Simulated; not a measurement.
## LuCuS₂: single point, PBE (computed with an electronic-structure code, plane waves, PAW)

```
Cu Lu S
1.0
     3.82995    0.00000    0.00000
    -1.91498    3.31684    0.00000
     0.00000    0.00000    6.06581
Cu Lu S
1 1 2
Direct
  0.66667 0.33333 0.39768
  0.33333 0.66667 0.00287
  0.66667 0.33333 0.77343
  0.00000 0.00000 0.26903
```

Command:

```bash
dft run input.yaml --threads 4 --pin off --max-ram 6144MiB --backend cpu --events-out ev --progress --plain --runs-dir out
```

input.yaml:

```yaml
crystal:
  lattice:
    - [3.8299524987, 0.0, 0.0]
    - [-1.9149762493, 3.3168361591, 0.0]
    - [0.0, 0.0, 6.0658056368]
  atoms:
    - { symbol: Cu, position: [0.6666666667, 0.3333333333, 0.3976766] }
    - { symbol: Lu, position: [0.3333333333, 0.6666666667, 0.0028656] }
    - { symbol: S, position: [0.6666666667, 0.3333333333, 0.77342986] }
    - { symbol: S, position: [0.0, 0.0, 0.26902794] }
basis:
  ecutwfc: 420
  ecutrho_ratio: 4
kpoints:
  mp_grid: { grid: [8, 8, 4] }
hamiltonian:
  xc: pbe
scf:
  occupations: { method: gaussian, width: 0.05 }
output:
  forces: true
  stress: true
  eigenvalues: true
```

Output (shortened):

```
Engine: dft, aarch64-unknown-linux-gnu
Crystal: 4 atoms, lattice volume = 77.056 Å³
Basis set: ecut = 420 eV, 1497 PW (Γ), exchange–correlation on 54×54×90 points (8 copies of the dense FFT grid, shifted against one another)
Bands: 34, of which v1, the nominal top of the filled ones, is band 28 counted from 1 (27 counted from 0)
Symmetry: 6 space group operations
Space group: P3m1 (ITA 156), of the structure as read, at distance tolerance 4.3e-5 Å
k-points: 35 of 256 (time reversal used)
Initial wavefunctions: pseudopotential atomic-orbital guess
Functional: x = pbe(κ = 0.804, μ = 0.2195149727645171), c = pbe(β = 0.06672455060314922)
SCF iter   1: F=—  HF=-23167.083748 eV  |F-HF|=—  |Δ(HF+E_count)|=         —  Δρ=1.49e-3  dr2=1.17e-3  ethr=1.77e-3  ⟨swp⟩=6.4  Hψ=5912  notcnv=0  defer=2
[…]
SCF iter   5: F=—  HF=-23167.082127 eV  |F-HF|=—  |Δ(HF+E_count)|=   2.22e-5  Δρ=1.15e-4  dr2=9.34e-6  ethr=7.21e-8  ⟨swp⟩=2.7  Hψ=2475  notcnv=0  defer=14
SCF iter   6: F=—  HF=-23167.082133 eV  |F-HF|=—  |Δ(HF+E_count)|=   5.86e-6  Δρ=6.10e-5  dr2=2.81e-6  ethr=1.67e-8  ⟨swp⟩=2.1  Hψ=1702  notcnv=0  defer=14
SCF iter   7: F=—  HF=-23167.082135 eV  |F-HF|=—  |Δ(HF+E_count)|=   1.55e-6  Δρ=1.30e-5  dr2=1.59e-7  ethr=5.02e-9  ⟨swp⟩=2.0  Hψ=2005  notcnv=0  defer=14
SCF iter   8: F=-23167.082135 eV  HF=-23167.082135 eV  |F-HF|=7.28e-10  |Δ(HF+E_count)|=   1.02e-7  Δρ=4.90e-6  dr2=1.88e-8  ethr=1.79e-10  ⟨swp⟩=10.1  Hψ=6922  notcnv=0
SCF 1 converged in 8 iterations: F = -23167.082135 eV  dr2 = 1.88e-8
  greatest PAW one-centre occupation: 1.000 electrons in one spin orbital (limit 2), on the Cu atom at site 0 (counted from 0), in its partial waves of l = 0
SCF converged after 8 iterations
Free energy (F): -23167.082135 eV
Harris-Foulkes:  -23167.082135 eV  (|F-HF|=7.28e-10)
Internal energy: -23167.082135 eV  (E = F + TS)
E sigma→0 (E₀):  -23167.082135 eV
Fermi energy:    11.522068 eV
--- Forces (eV/Å), atoms counted from 1 ---
  atom   1  Cu    -0.00000000     0.00000000    -0.06454160
  atom   2  Lu     0.00000000    -0.00000000     0.08195991
  atom   3  S      0.00000000    -0.00000000    -0.13392753
  atom   4  S     -0.00000000     0.00000000     0.11654747
--- Stress (GPa, compression-positive) ---
        2.199803      -0.000000      -0.000000
       -0.000000       2.199803      -0.000000
       -0.000000      -0.000000       1.990130
  P = ⅓ Tr σ = 2.1299 GPa (21.299 kbar)
```

In short: gap on the mesh 1.35 eV; pressure 2.1 GPa.

Time: 3.1 s on 4 threads of Arm Neoverse V1, on a shared host, peak memory 0.4 GiB.

Caveats: spin–orbit coupling is left out; the structure was taken from the Materials Project database, whose cells are computed, and wasn't matched to a measured crystal.
